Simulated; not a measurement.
**ScB2: strain energy, fitted**

ScB2, P6/mmm, a = 3.143 Å, c = 3.525 Å. The structure is a COD entry; whether it is the stable form wasn't checked. The program: r2SCAN, PAW, 500 eV, Γ-centred 18×18×14 mesh on 3 atoms, Gaussian smearing 0.10 eV; no spin polarisation. Series: shear of c along a, cell held, atoms relaxed; x is the strain in per cent (engineering shear). y is the free energy over the unstrained cell, V0 = 10.049 Å³/atom. Symmetry makes y even in x.

| x (%) | y (meV/atom) |
| --- | --- |
| 0.0 | 0.00 |
| 1.5 | 1.34 |
| 3.0 | 5.35 |
| 4.5 | 12.03 |
| 6.0 | 21.35 |
| 9.0 | ? |

Q: Fit y = c2 x² + c4 x⁴ to the other rows, turn c2 into a modulus, and predict the missing energy.

A: Least squares on the rows shown. y = 0.59522 x² − 5.9858×10⁻⁵ x⁴. In eV per unit strain² c2 is 5.952; this is the shear stiffness (E = ½ C V0 γ²): 2 × 5.952 × 160.2 / (10.049) = 190 GPa. At x = 9.0 the fit asked for gives 47.82 meV/atom. The run gave 47.86 meV/atom, so the fit is 0.04 meV/atom too low, a small miss on the scale of the series. The form still works here, 50 % of the fitted range beyond its end.

Cost: 6 runs of about 12 core-minutes in all, on Arm Neoverse V2 (shared hosts).